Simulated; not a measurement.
# TiTe (P6_3/mmc): notebook

The runs below take TiTe through single point, equation of state, with r2SCAN.

All numbers are computed with an electronic-structure code; they aren't measurements. Logs are shortened: lines on timing, memory, paths and dates and some standing lists are left out, and cuts for length are marked.

## Step 1: Starting point

It takes space group P6_3/mmc (No. 194, hexagonal). Conventional cell: a = 3.842 Å, b = 3.842 Å, c = 6.403 Å, α = 90.00°, β = 90.00°, γ = 120.00°. Te (site symmetry -6m2) is surrounded by 6 Ti at 2.74 Å. Around Ti (site symmetry -3m) lie 6 Te at 2.74 Å.

## Step 2: Single point, r2SCAN, 19.24 Å³/atom (volume scaled by 0.94)

The input, input.yaml:

```yaml
crystal:
  lattice:
    - [3.7635698297, 0.0, 0.0]
    - [-1.8817849148, 3.2593470814, 0.0]
    - [0.0, 0.0, 6.2722898541]
  atoms:
    - { symbol: Te, position: [0.6666666667, 0.3333333333, 0.75] }
    - { symbol: Te, position: [0.3333333333, 0.6666666667, 0.25] }
    - { symbol: Ti, position: [0.0, 0.0, 0.5] }
    - { symbol: Ti, position: [0.0, 0.0, 0.0] }
hamiltonian:
  xc: r2scan
  pseudopotentials: { kind: paw }
kpoints:
  mp_grid: { grid: [8, 8, 4] }
scf:
  occupations: { method: fermi_dirac, width: 0.05 }
output:
  forces: true
  stress: true
  eigenvalues: true
```

Potentials or basis: built-in PAW.

Started as:

```
> dft run input.yaml --threads 2 --pin off --max-ram 5632MiB --backend cpu --events-out ev --progress --plain --runs-dir out
```

Output:

```text
Warning: RAYON_NUM_THREADS=2 ignored (pool sized by the plan → 2); use --threads N
Engine: dft, x86_64-unknown-linux-gnu
Pseudopotentials: kind: paw
Pseudopotential: Te, paw, valence charge 16, recommended cutoff 500 eV (meta_gga), Te.paw
Pseudopotential: Ti, paw, valence charge 12, recommended cutoff 500 eV (meta_gga), Ti.paw
Functional definition: r2SCAN
  parameter k0 = 0.174
  parameter k1 = 0.065
  parameter a1 = 4.9479
  exchange = r2scan_x(k0 = k0, k1 = k1, a1 = a1)
  correlation = r2scan_c
Crystal: 4 atoms, lattice volume = 76.941 Å³
Basis set: ecut = 500 eV, 1943 PW (Γ), exchange–correlation on 120×120×192 points (64 copies of the dense FFT grid, shifted against one another)
Bands: 34, of which v1, the nominal top of the filled ones, is band 28 counted from 1 (27 counted from 0)
Symmetry: 24 space group operations
Space group: P63/mmc (ITA 194), of the structure as read, at distance tolerance 4.3e-5 Å
k-points: 30 of 256
Non-local potential: Te, projectors of the file, l = 0: 2, l = 1: 2, l = 2: 2, l = 3: 2
Non-local potential: Ti, projectors of the file, l = 0: 3, l = 1: 2, l = 2: 3, l = 3: 1
PAW form: soft (Blöchl's): semilocal exchange-correlation on the pseudo side does not see the compensation charge
PAW frozen core: Te, regenerated for the run's functional (the file was generated under x = pbe(κ = 0.804, μ = 0.2195149727645171), c = pbe(β = 0.06672455060314922))
PAW frozen core: Ti, regenerated for the run's functional (the file was generated under x = pbe(κ = 0.804, μ = 0.2195149727645171), c = pbe(β = 0.06672455060314922))
PAW one-centre angular grid: Te, 590 points (default); XC on 160 Gauss nodes
PAW one-centre angular grid: Ti, 590 points (default); XC on 160 Gauss nodes
Initial density: superposition of atomic densities (neutral atoms: chi_scale 0, normalization atom), corrected by the library's trained network
Initial wavefunctions: pseudopotential atomic-orbital guess
Functional: x = r2scan, c = r2scan; τ floored in thin density (d = 2e-4 eV/Å³)
SCF iter   1: F=—  HF=-19000.372227 eV  |F-HF|=—  |Δ(HF+E_count)|=         —  Δρ=1.02e-2  dr2=8.34e-2  dr2_τ=2.94e-2  ethr=1.77e-3  ⟨swp⟩=6.1  Hψ=4236  notcnv=0
preconditioner: auto → Kerker (q_TF=auto, 2.588 Å⁻¹)  [metal: Δε(μ)=0.020 eV  Ē_g=7.160 eV  σ=0.050 eV  W_gap=0.10  n_scr=22 (ndim 8)  ℏωp=18.9 eV  f_vac=0.000  D(μ)=3.52/eV (n_scr^D=34)]
SCF iter   2: F=—  HF=-19000.517200 eV  |F-HF|=—  |Δ(HF+E_count)|=   1.45e-1  Δρ=2.91e-3  dr2=4.31e-3  dr2_τ=1.30e-3  ethr=1.49e-4  ⟨swp⟩=2.9  Hψ=2054  notcnv=0
SCF iter   3: F=—  HF=-19000.519667 eV  |F-HF|=—  |Δ(HF+E_count)|=   2.47e-3  Δρ=1.78e-3  dr2=1.60e-3  dr2_τ=1.72e-4  ethr=7.70e-6  ⟨swp⟩=2.0  Hψ=1247  notcnv=0
SCF iter   4: F=—  HF=-19000.521159 eV  |F-HF|=—  |Δ(HF+E_count)|=   1.49e-3  Δρ=3.33e-4  dr2=8.27e-5  dr2_τ=2.40e-6  ethr=2.86e-6  ⟨swp⟩=2.8  Hψ=1913  notcnv=0
SCF iter   5: F=—  HF=-19000.521210 eV  |F-HF|=—  |Δ(HF+E_count)|=   5.16e-5  Δρ=8.92e-5  dr2=7.99e-6  dr2_τ=2.64e-7  ethr=1.48e-7  ⟨swp⟩=2.0  Hψ=1327  notcnv=0
SCF iter   6: F=—  HF=-19000.521214 eV  |F-HF|=—  |Δ(HF+E_count)|=   3.64e-6  Δρ=2.50e-5  dr2=6.83e-7  dr2_τ=1.55e-8  ethr=1.43e-8  ⟨swp⟩=2.0  Hψ=1330  notcnv=0
SCF iter   7: F=—  HF=-19000.521214 eV  |F-HF|=—  |Δ(HF+E_count)|=   2.53e-7  Δρ=1.26e-5  dr2=2.19e-7  dr2_τ=3.34e-9  ethr=1.79e-10  ⟨swp⟩=5.8  Hψ=3736  notcnv=0
SCF iter   8: F=-19000.521214 eV  HF=-19000.521214 eV  |F-HF|=1.66e-9  |Δ(HF+E_count)|=   6.61e-9  Δρ=2.71e-6  dr2=5.44e-9  dr2_τ=1.52e-10  ethr=1.79e-10  ⟨swp⟩=5.5  Hψ=3675  notcnv=0
SCF 1 converged in 8 iterations: F = -19000.521214 eV  dr2 = 5.44e-9
SCF converged after 8 iterations
Free energy (F): -19000.521214 eV
Harris-Foulkes:  -19000.521214 eV  (|F-HF|=1.66e-9)
Internal energy: -19000.491522 eV  (E = F + TS)
E sigma→0 (E₀):  -19000.506368 eV
Entropy (-TS):   -0.029692 eV (-7.423 meV/atom)
Fermi energy:    15.882084 eV
--- Per-component energies (eV) ---
  E_band       = -661.793290
  E_kinetic    = 922.987055
  E_local      = -3387.031104  (includes V_loc(G=0)·N_el)
  E_nonlocal   = -599.384270
  E_hartree    = 2009.641366
  E_xc         = -422.709441
  E_vxc        = -497.827677  (∫ρ·V_xc dr)
  E_paw        = -11491.991314  (= ΣΔE_a)
  E_vpaw       = -1151.727520  (= ΣTr[D̂ρ^β])
  E_aug_tail   = 0.000112  (compensation charges beyond the density's cutoff)
  E_vtau       = 31.906972  (kinetic-family band-sum trace: ∫τ·v_τ [+ j·A + Jᵃ·Aᵃ] dr)
  E_ewald      = -6032.066722
  E_core_change = 0.062797  (= ΣΔE_core)
  E_smearing   = -0.029692  (= −TS)
  E_closure    = 0.000000  (closes the sum)
  Σ components = -19000.521214   (vs F -19000.521214, Δ=0.00e0)
--- Forces (eV/Å), atoms counted from 1 ---
  atom   1  Te     0.00000000     0.00000000    -0.00000000
  atom   2  Te    -0.00000000    -0.00000000     0.00000000
  atom   3  Ti     0.00000000     0.00000000     0.00000000
  atom   4  Ti     0.00000000    -0.00000000     0.00000000
  max |Σ_I F_I| component: 1.39e-17 eV/Å
--- Stress (GPa, compression-positive) ---
       13.705332       0.000000       0.000000
        0.000000      13.705332      -0.000000
        0.000000      -0.000000      21.108280
  P = ⅓ Tr σ = 16.1730 GPa (161.730 kbar)
--- Band table (eV; the first three rows and the last of 30) ---
  k-point 0: bands = ["-43.8071", "-43.7874", "-22.9974", "-22.9974", "-22.9945", "-22.9945", "-22.9774", "-22.9774", "-22.9669", "-22.9669", "-22.9621", "-22.9605", "-19.1379", "-19.1074", "-19.1074", "-19.0824", "-19.0824", "-18.9141", "0.7091", "2.8019", "7.9431", "11.6749", "11.6749", "13.9335", "14.6881", "14.9253", "14.9253", "15.1913", "15.1913", "15.3945", "15.3945", "16.9419", "16.9419", "18.5271"]
  k-point 1: bands = ["-43.8043", "-43.7903", "-22.9979", "-22.9979", "-22.9963", "-22.9963", "-22.9745", "-22.9745", "-22.9675", "-22.9675", "-22.9619", "-22.9607", "-19.1057", "-19.1037", "-19.1037", "-19.0860", "-19.0860", "-18.9475", "0.9291", "2.3500", "8.7596", "11.9137", "11.9137", "12.6790", "13.7229", "13.7229", "15.2624", "15.3560", "15.3560", "16.1813", "16.1813", "17.2907", "17.2907", "17.5331"]
  k-point 2: bands = ["-43.7973", "-43.7973", "-22.9981", "-22.9981", "-22.9981", "-22.9981", "-22.9700", "-22.9700", "-22.9700", "-22.9700", "-22.9613", "-22.9613", "-19.0949", "-19.0949", "-19.0949", "-19.0949", "-19.0271", "-19.0271", "1.5412", "1.5412", "10.6060", "10.6060", "12.6142", "12.6142", "12.6142", "12.6142", "15.7915", "15.7915", "15.7915", "15.7915", "16.2542", "16.2542", "18.7814", "18.7814"]
  k-point 29: bands = ["-43.7935", "-43.7935", "-23.0050", "-23.0050", "-22.9984", "-22.9984", "-22.9648", "-22.9648", "-22.9594", "-22.9594", "-22.9525", "-22.9525", "-19.1529", "-19.1529", "-19.1293", "-19.1293", "-18.9965", "-18.9965", "3.0276", "3.0276", "9.1106", "9.1106", "10.3606", "10.3606", "11.6331", "11.6331", "15.4157", "15.4157", "16.5088", "16.5088", "17.0938", "17.0938", "17.5823", "17.5823"]
```

Wall time 11 s (2 threads of Intel Xeon at 2.50GHz (Skylake/Cascade Lake), shared host); peak memory 0.62 GiB.

What came out:

* Free energy: -19000.5212 eV
* Pressure: 16.2 GPa
* Band gap on the k mesh: none (metal or under the smearing width)

Caveat: the PAW data sets come from PBE, with cores solved anew for the run's functional, which leaves a small shift of forces and pressure.

## Step 3: Single point, r2SCAN, 19.64 Å³/atom (volume scaled by 0.96)

Edit input.yaml of step 2 so:

```diff
@@ -2,5 +2,5 @@
   lattice:
-    - [3.7635698297, 0.0, 0.0]
-    - [-1.8817849148, 3.2593470814, 0.0]
-    - [0.0, 0.0, 6.2722898541]
+    - [3.7900747158, 0.0, 0.0]
+    - [-1.8950373579, 3.2823009861, 0.0]
+    - [0.0, 0.0, 6.3164623648]
   atoms:
```

Potentials or basis: built-in PAW.

Started as:

```
> dft run input.yaml --threads 2 --pin off --max-ram 5632MiB --backend cpu --events-out ev --progress --plain --runs-dir out
```

Wall time 10 s (2 threads of Intel Xeon at 2.50GHz (Skylake/Cascade Lake), shared host); peak memory 0.62 GiB.

The run converged. Its results:

* Free energy: -19000.6701 eV
* Pressure: 13.0 GPa
* Band gap on the k mesh: none (metal or under the smearing width)

Caveat: the PAW data sets come from PBE, with cores solved anew for the run's functional, which leaves a small shift of forces and pressure.

## Step 4: Single point, r2SCAN, 20.05 Å³/atom (volume scaled by 0.98)

Edit input.yaml of step 3 so:

```diff
@@ -2,5 +2,5 @@
   lattice:
-    - [3.7900747158, 0.0, 0.0]
-    - [-1.8950373579, 3.2823009861, 0.0]
-    - [0.0, 0.0, 6.3164623648]
+    - [3.8162139882, 0.0, 0.0]
+    - [-1.9081069941, 3.30493826, 0.0]
+    - [0.0, 0.0, 6.3600255508]
   atoms:
@@ -21 +21,5 @@
   eigenvalues: true
+  write_density: true
+  write_potential: true
+  elf: true
+  volumetric_format: npy
```

Started as:

```
> dft run input.yaml --threads 2 --pin off --max-ram 5632MiB --backend cpu --events-out ev --progress --plain --runs-dir out
```

Run time: 14 s. Hardware: 2 threads of Intel Xeon at 2.50GHz (Skylake/Cascade Lake), shared host; peak memory 0.62 GiB.

The run converged. Its results:

```yaml
Free_energy: -19000.7886 eV
Pressure: 10.2 GPa
Band_gap_on_the_k_mesh: none (metal or under the smearing width)
```

Caveat: the PAW data sets come from PBE, with cores solved anew for the run's functional, which leaves a small shift of forces and pressure.

## Step 5: Single point, r2SCAN, 20.46 Å³/atom

Edit input.yaml of step 4 so:

```diff
@@ -2,5 +2,5 @@
   lattice:
-    - [3.8162139882, 0.0, 0.0]
-    - [-1.9081069941, 3.30493826, 0.0]
-    - [0.0, 0.0, 6.3600255508]
+    - [3.842, 0.0, 0.0]
+    - [-1.921, 3.3272696013, 0.0]
+    - [0.0, 0.0, 6.403]
   atoms:
@@ -21,5 +21 @@
   eigenvalues: true
-  write_density: true
-  write_potential: true
-  elf: true
-  volumetric_format: npy
```

Started as:

```
> dft run input.yaml --threads 2 --pin off --max-ram 5632MiB --backend cpu --events-out ev --progress --plain --runs-dir out
```

Wall time 11 s (2 threads of Intel Xeon at 2.50GHz (Skylake/Cascade Lake), shared host); peak memory 0.62 GiB.

Results (log left out):

```yaml
Free_energy: -19000.8794 eV
Pressure: 7.6 GPa
Band_gap_on_the_k_mesh: none (metal or under the smearing width)
```

Caveat: the PAW data sets come from PBE, with cores solved anew for the run's functional, which leaves a small shift of forces and pressure.

## Step 6: Single point, r2SCAN, 20.87 Å³/atom (volume scaled by 1.02)

Edit input.yaml of step 5 so:

```diff
@@ -2,5 +2,5 @@
   lattice:
-    - [3.842, 0.0, 0.0]
-    - [-1.921, 3.3272696013, 0.0]
-    - [0.0, 0.0, 6.403]
+    - [3.8674444501, 0.0, 0.0]
+    - [-1.9337222251, 3.3493051415, 0.0]
+    - [0.0, 0.0, 6.4454052093]
   atoms:
```

Potentials or basis: built-in PAW.

Started as:

```
> dft run input.yaml --threads 2 --pin off --max-ram 5632MiB --backend cpu --events-out ev --progress --plain --runs-dir out
```

Wall time 11 s (2 threads of Intel Xeon at 2.50GHz (Skylake/Cascade Lake), shared host); peak memory 0.63 GiB.

The run converged. Its results:

| Quantity | Value |
| --- | --- |
| Free energy | -19000.9454 eV |
| Pressure | 5.3 GPa |
| Band gap on the k mesh | none (metal or under the smearing width) |

Caveat: the PAW data sets come from PBE, with cores solved anew for the run's functional, which leaves a small shift of forces and pressure.

## Step 7: Single point, r2SCAN, 21.28 Å³/atom (volume scaled by 1.04)

Edit input.yaml of step 6 so:

```diff
@@ -2,5 +2,5 @@
   lattice:
-    - [3.8674444501, 0.0, 0.0]
-    - [-1.9337222251, 3.3493051415, 0.0]
-    - [0.0, 0.0, 6.4454052093]
+    - [3.8925584295, 0.0, 0.0]
+    - [-1.9462792147, 3.3710544856, 0.0]
+    - [0.0, 0.0, 6.4872596627]
   atoms:
```

Started as:

```
> dft run input.yaml --threads 2 --pin off --max-ram 5632MiB --backend cpu --events-out ev --progress --plain --runs-dir out
```

Wall time 11 s (2 threads of Intel Xeon at 2.50GHz (Skylake/Cascade Lake), shared host); peak memory 0.62 GiB.

The run converged. Its results:

```yaml
Free_energy: -19000.9888 eV
Pressure: 3.2 GPa
Band_gap_on_the_k_mesh: none (metal or under the smearing width)
```

Caveat: the PAW data sets come from PBE, with cores solved anew for the run's functional, which leaves a small shift of forces and pressure.

## Step 8: Single point, r2SCAN, 21.69 Å³/atom (volume scaled by 1.06)

Edit input.yaml of step 7 so:

```diff
@@ -2,5 +2,5 @@
   lattice:
-    - [3.8925584295, 0.0, 0.0]
-    - [-1.9462792147, 3.3710544856, 0.0]
-    - [0.0, 0.0, 6.4872596627]
+    - [3.9173524637, 0.0, 0.0]
+    - [-1.9586762319, 3.3925267491, 0.0]
+    - [0.0, 0.0, 6.528580902]
   atoms:
@@ -21 +21,5 @@
   eigenvalues: true
+  write_density: true
+  write_potential: true
+  elf: true
+  volumetric_format: npy
```

Started as:

```
> dft run input.yaml --threads 2 --pin off --max-ram 5632MiB --backend cpu --events-out ev --progress --plain --runs-dir out
```

Wall time 15 s (2 threads of Intel Xeon at 2.50GHz (Skylake/Cascade Lake), shared host); peak memory 0.64 GiB.

Results (log left out):

```yaml
Free_energy: -19001.0120 eV
Pressure: 1.3 GPa
Band_gap_on_the_k_mesh: none (metal or under the smearing width)
```

Caveat: the PAW data sets come from PBE, with cores solved anew for the run's functional, which leaves a small shift of forces and pressure.

## Step 9: Equation of state, r2SCAN

Potentials or basis: built-in PAW.

This step only gathers the single runs of the series.

What came out:

| Quantity | Value |
| --- | --- |
| Equilibrium volume | 22.01 Å³/atom (rough: see the caveat) |
| Bulk modulus at fixed shape and positions | 90 GPa (rough) |

Energy against volume, from the lowest point:
```csv
volume (Å³/atom),energy (meV/atom)
19.235,122.69
19.644,85.46
20.054,55.85
20.463,33.14
20.872,16.65
21.281,5.79
21.691,0.00
```

Caveat: the minimum lies near or beyond the end of the volumes run; the cell was scaled at fixed shape and fractional positions, which overstates the stiffness of a crystal with free parameters, most of all of layers and chains; the PAW data sets were made with another functional, which shifts forces and pressure a little. Spin-orbit coupling is left out, which matters for the levels of Te.
